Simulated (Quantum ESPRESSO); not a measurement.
The system is CuF2.

```xyz
3
Lattice="3.7470 0.0000 0.0000 0.0000 3.7470 0.0000 0.0000 0.0000 3.6073" Properties=species:S:1:pos:R:3 pbc="T T T"
Cu    0.0000    0.0000    0.0000
F     0.0000    1.8735    0.0000
F     1.8735    0.0000    0.0000
```

The cell comes from a database or a generator and needn't be the stable form of this composition.

Base run:

| Property | Result |
| --- | --- |
| Program | Quantum ESPRESSO 7.5 |
| Functional | LDA |
| Potentials or basis | GBRV 1.5 LDA |
| Cutoff | 762 eV |
| Density cutoff | 6095 eV |
| k mesh | 7 × 7 × 7 |
| Occupations | fermi-dirac, width 0.05 eV |
| Spin | no spin polarisation |

Its results: band gap on the k mesh none (metal or under the smearing width); pressure -6.5 GPa.

Q: The run is repeated on the same cell with these changes: functional from LDA to PBEsol; potentials or basis from GBRV 1.5 LDA to GBRV 1.5 PBEsol. What comes out?

A: Band gap on the k mesh none (metal or under the smearing width); pressure -3.0 GPa.

Caveats: an odd number of electrons without spin polarisation forces a metal; a magnetic or distorted state may lie lower; the run has no spin polarisation; semilocal functionals often make such compounds metallic where correlation or magnetic order opens a gap, which also shifts bond lengths.

Not every run made on this cell is shown here.

Wall times with 3 atoms in the input: LDA band structure, 16 s; PBEsol band structure, 16 s. They ran on 2 MPI ranks of AMD EPYC 9R45 (Zen 5). The times give a sense of scale, and aren't a controlled comparison. The hosts were shared with other jobs, which can slow a run.
